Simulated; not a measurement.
**TlF: how the energy converges with the cutoff**

TlF, P4/nmm, a = 3.783 Å, c = 6.123 Å. The structure is a COD entry; whether it is the stable form wasn't checked. The program: PBE, PAW, cutoff varied, Γ-centred 6×6×4 mesh on 4 atoms, Gaussian smearing 0.02 eV; no spin polarisation. Single points at one geometry, the cutoff alone changed; ΔE is the energy at zero smearing over the run at 600 eV. The runs up to 350 eV lie under the cutoff recommended for these PAW datasets.

```tsv
cutoff (eV)	ΔE (meV/atom)
200	7641.76
250	1769.55
300	352.94
350	60.55
420	3.30
500	?
```

Question: Assume ΔE falls exponentially with the cutoff, fit y = ln ΔE against x, the cutoff in eV, to the other rows, and predict the missing value.

Answer: y = 8.941, 7.478, 5.866, 4.103, 1.194. Means x = 304.0, y = 5.5164; Σ(Δx)² = 29320, ΣΔxΔy = -1030; the slope is their ratio. y = 16.19 − 0.03513 x, a factor of ten per 66 eV. At 500 eV this gives ΔE = 0.25 meV/atom. The run gave 0.48, a ratio of 0.52. Between neighbouring rows the decay runs from a factor of ten per 55 eV to one per 96 eV, so one exponential is only a rough guide. The fast fall gives way to a slow tail, so a fit to low cutoffs promises convergence too early.

Time and hardware: 7 of the runs behind this (PBE single point; inputs of 4 atoms) needed 0.76 to 2.5 s of wall time each (median 1.1 s), on 2 threads (processor not recorded). The program was a development build.
